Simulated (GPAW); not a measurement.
Runs of GPAW 26.7.0 on Te2Pd (Merenskyite). Symmetry: P-3m1, No. 164, trigonal system. Conventional cell: a = 4.037 Å, b = 4.037 Å, c = 5.126 Å, α = 90.00°, β = 90.00°, γ = 120.00°. Te (site symmetry 3m) has 3 Pd at 2.66 Å as nearest neighbours. Pd (site symmetry -3m) has 6 Te at 2.66 Å as nearest neighbours. 

```csv
task,level,potentials or basis,spin,cell,k mesh,band path,band points,eigensolver,optimizer,fmax,gap on the mesh (eV),pressure (GPa),relaxed volume (Å³/atom),largest force (eV/Å)
band structure,RPBE,"the program's PAW data sets (release 1.2.1) made for this functional, pw",off,as given,8 × 8 × 5,"GMKGALHA,LM,KH",80,-,-,-,-,8.5,-,(b)
relaxation of cell and atoms,BLYP,"PAW data sets generated in the run's folder for this functional, pw",off,relaxed,8 × 8 × 5,-,-,davidson,BFGS,0.05 eV/Å,none,0.2,(a),0.02
band structure,revPBE,"the program's PAW data sets (release 1.2.1) made for this functional, pw",off,as given,8 × 8 × 5,"GMKGALHA,LM,KH",60,-,-,-,-,7.9,-,0.98
band structure,PBEsol,"PAW data sets generated in the run's folder for this functional, pw","SOC, no magnetisation",as given,6 × 6 × 4,"GMKGALHA,LM,KH",100,-,-,-,-,1.8,-,(c)
relaxation of cell and atoms,RPBE,"the program's PAW data sets (release 1.2.1) made for this functional, pw",off,relaxed,8 × 8 × 5,-,-,-,FIRE,0.01 eV/Å,none,0.0,26.03,-
```

Alike in all rows: cutoff (eV) 600; smearing fermi-dirac 0.05 eV.

Problem. Fill in the values left out.

Solution. (a) 28.00; (b) 1.00; (c) 0.68.

Caveats: the cell's inner coordinates are idealised or old, which leaves forces on the atoms (some runs); spin-orbit coupling is left out, which moves the levels of the heavy elements (some runs); the real-space grid changes only in steps as the cell moves (some runs); the volume moved by over 15 % at a fixed basis, so the end points are rough (some runs); the volume moved by +16 % from the deposited cell, more than functionals usually miss (some runs); spin-orbit coupling was added after a scalar SCF, so levels and gaps hold it while energy, forces, pressure and moments don't (some runs); this program's spin-orbit splittings come out too wide for heavy elements (some runs).

A k mesh can miss the band edges, and rows without SOC leave out spin-orbit coupling on Pd, Te.

A gap of «none» marks a metal or a gap under the smearing width.

Runs at the PBE level aren't shown here.

Wall times with 3 atoms in the input: revPBE band structure, 1.8 min; RPBE band structure, 2.1 min; PBEsol band structure, 2.2 min; BLYP cell relaxation, 11 min; RPBE cell relaxation, 20 min. They ran on one thread of Arm Neoverse V1 or Arm Neoverse V2. Each time covers all that its run computed. The hosts were shared with other jobs.
